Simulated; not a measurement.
Input for the program (plane-wave DFT, PAW):

```yaml
crystal:
  lattice:
    - [4.9053882684, 0.0, 0.0]
    - [0.0, 4.9053882684, 0.0]
    - [0.0, 0.0, 4.9053882684]
  atoms:
    - { symbol: Cs, position: [0.5, 0.5, 0.5] }
    - { symbol: Pb, position: [0.0, 0.0, 0.0] }
    - { symbol: F, position: [0.5, 0.0, 0.0] }
    - { symbol: F, position: [0.0, 0.5, 0.0] }
    - { symbol: F, position: [0.0, 0.0, 0.5] }
basis:
  ecutwfc: 420
kpoints:
  mp_grid: { grid: [6, 6, 6] }
hamiltonian:
  xc: pbe
scf:
  occupations: { method: gaussian, width: 0.02 }
output:
  forces: true
  stress: true
  eigenvalues: true
  write_density: true
  write_potential: true
  elf: true
  volumetric_format: npy
relax:
  adjacent_minimum: "off"
  f_tol: 0.005
  max_steps: 80
  cell: { stress_tol: 0.05 }
```

Command:
```bash
dft run input.yaml --threads 1 --pin off --max-ram 2560MiB --backend cpu --events-out ev --progress --plain --runs-dir out
```

Computed with DFT PBE, scalar-relativistic, plane waves, PAW.

Abridged output (final results; tables in files aren't shown):

```
SCF 2 converged in 6 iterations: F = -20006.503025 eV  dr2 = 1.00e-11
SCF converged after 6 iterations
Free energy (F): -20006.503025 eV
Harris-Foulkes:  -20006.503025 eV  (|F-HF|=2.91e-11)
Internal energy: -20006.503025 eV  (E = F + TS)
E sigma→0 (E₀):  -20006.503025 eV
Fermi energy:    6.242949 eV
--- Per-component energies (eV) ---
  E_band       = -241.534424
  E_kinetic    = 1046.753982
  E_local      = -3681.566297  (includes V_loc(G=0)·N_el)
  E_nonlocal   = 600.318670
  E_hartree    = 1453.335173
  E_xc         = -636.485401
  E_vxc        = -567.736420  (∫ρ·V_xc dr)
  E_paw        = -16069.199478  (= ΣΔE_a)
  E_vpaw       = -545.980890  (= ΣTr[D̂ρ^β])
  E_aug_tail   = 0.006205  (compensation charges beyond the density's cutoff)
  E_ewald      = -2719.665879
  E_smearing   =  0.000000  (= −TS)
--- Forces (eV/Å), atoms counted from 1 ---
  atom   1  Cs     0.00000000     0.00000000     0.00000000
  atom   2  Pb     0.00000000     0.00000000     0.00000000
  atom   3  F      0.00000000     0.00000000     0.00000000
  atom   4  F      0.00000000     0.00000000     0.00000000
  atom   5  F      0.00000000     0.00000000     0.00000000
--- Stress (GPa, compression-positive) ---
        0.016419       0.000000       0.000000
        0.000000       0.016419       0.000000
        0.000000       0.000000       0.016419
  P = ⅓ Tr σ = 0.0164 GPa (0.164 kbar)
--- Band table (eV; the first three rows and the last of 20) ---
  k-point 0: bands = ["-17.2910", "-17.1388", "-17.1388", "-16.0492", "-11.0485", "-11.0485", "-11.0485", "-10.8289", "-10.8289", "-2.9031", "-2.9031", "-2.9031", "-0.9998", "0.0567", "0.0567", "0.0567", "1.5707", "1.5707", "1.5707", "1.6637", "1.6637", "1.6637", "9.4415", "9.8126", "9.8126", "11.0760", "11.0760"]
  k-point 1: bands = ["-17.2738", "-17.1386", "-17.1333", "-16.0535", "-11.0501", "-11.0501", "-11.0485", "-10.8786", "-10.8289", "-2.9443", "-2.8851", "-2.8851", "-1.4850", "0.0586", "0.0586", "0.7243", "1.5500", "1.5593", "1.5593", "1.6473", "1.6473", "1.7407", "9.2419", "9.9495", "10.1324", "10.7326", "10.7326"]
  k-point 2: bands = ["-17.2385", "-17.1382", "-17.1222", "-16.0621", "-11.0534", "-11.0534", "-11.0484", "-10.9783", "-10.8288", "-3.0340", "-2.8483", "-2.8483", "-1.9404", "0.0597", "0.0597", "1.1522", "1.5089", "1.5404", "1.5404", "1.6120", "1.6120", "2.3981", "8.5325", "10.2474", "10.3748", "10.3748", "11.2810"]
  k-point 19: bands = ["-17.1027", "-17.1027", "-17.1027", "-16.0639", "-11.1146", "-11.1146", "-11.0618", "-11.0618", "-11.0618", "-3.7081", "-3.0600", "-3.0600", "-3.0600", "1.4202", "1.4202", "1.4202", "1.4912", "1.4912", "1.8324", "1.8324", "1.8324", "4.7622", "7.7238", "7.7238", "7.7238", "12.9070", "12.9070"]
--- Relaxed structure (1 steps of the walk, 1 accepted, 1 SCFs on fresh bases) ---
  F+E_penalty+E_count = -20006.50302481 eV   max|allowed force component| = 1.424e-29 eV/Å   (the final SCF, on the basis selected at the relaxed cell)
  cell:  # Å, volume = 118.0375 Å³
    - [4.9053882684, 0.0, 0.0]
    - [0.0, 4.9053882684, 0.0]
    - [0.0, 0.0, 4.9053882684]
  atoms:
    - { symbol: Cs, position: [0.5, 0.5, 0.5] }
    - { symbol: Pb, position: [0.0, 0.0, 0.0] }
    - { symbol: F, position: [0.5, 0.0, 0.0] }
    - { symbol: F, position: [0.0, 0.5, 0.0] }
    - { symbol: F, position: [0.0, 0.0, 0.5] }
```

The relaxation met its thresholds.

It took 10 s on 1 thread of Arm Neoverse V1 (shared host), peak memory 0.4 GiB.

Spin–orbit coupling is left out, which can shift energies with elements as heavy as these.